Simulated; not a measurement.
**LiMoO2 under changes of volume**

One of the cells (8.883 Å³/atom); the others are scaled copies at fixed shape and fractional positions:

```
CELL_PARAMETERS angstrom
1.38464 0.79942 5.34983
-1.38464 0.79942 5.34983
0.00000 -1.59884 5.34983
ATOMIC_POSITIONS crystal
Mo 0.00000 0.00000 0.00000
O 0.75361 0.75361 0.75361
O 0.24639 0.24639 0.24639
Li 0.50000 0.50000 0.50000
```

The cell comes from a database or a generator and needn't be the stable form of this composition.

| Property | Result |
| --- | --- |
| Program | unnamed code |
| Functional | PBE |
| Potentials or basis | built-in PAW |
| Cutoff | 420 eV (not typed: the program's choice for these potentials) |
| k mesh | 11 × 11 × 11 |
| Occupations | fermi-dirac, width 0.05 eV |
| Spin | no spin polarisation |

```csv
volume (Å³/atom),energy over the lowest point (meV/atom),pressure (GPa),largest force (eV/Å)
8.350,?,?,?
8.527,23.83,15.5,0.557
8.705,9.94,9.7,0.265
8.883,2.23,4.4,0.002
9.060,0.00,-0.3,0.248
9.238,2.75,-4.5,0.474
9.416,9.94,-8.3,0.682
```

What does the run at 8.350 Å³/atom give?

Energy over the lowest point 44.51 meV/atom; pressure 22.0 GPa; largest force 0.874 eV/Å.

Worked out: A Birch-Murnaghan fit of order 3 (a polynomial in V^(-2/3)) to the other rows has its minimum at 9.05 Å³/atom with B0 = V·E''(V) = 229 GPa and B' = 4.4 at fixed shape and positions, which overstates the stiffness. It gives 44.43 meV/atom at 8.350 Å³/atom, against the run's 44.51, and -dE/dV = 21.9 GPa, against 22.0.

Energies are extrapolated to zero smearing.

Caveats: an odd number of electrons without spin polarisation forces a metal; a magnetic or distorted state may lie lower.

Run times: 7 timed runs behind this (PBE single point; inputs of 4 atoms) needed 2.6 to 4.6 s of wall time each (median 3.7 s), on 2 threads of Intel Xeon at 2.7 GHz. Launch command: `dft run input.yaml --threads 2 --pin off --max-ram 5120MiB --backend cpu --events-out ev --progress --plain --runs-dir out`. The hosts were shared, and the program was a development build.
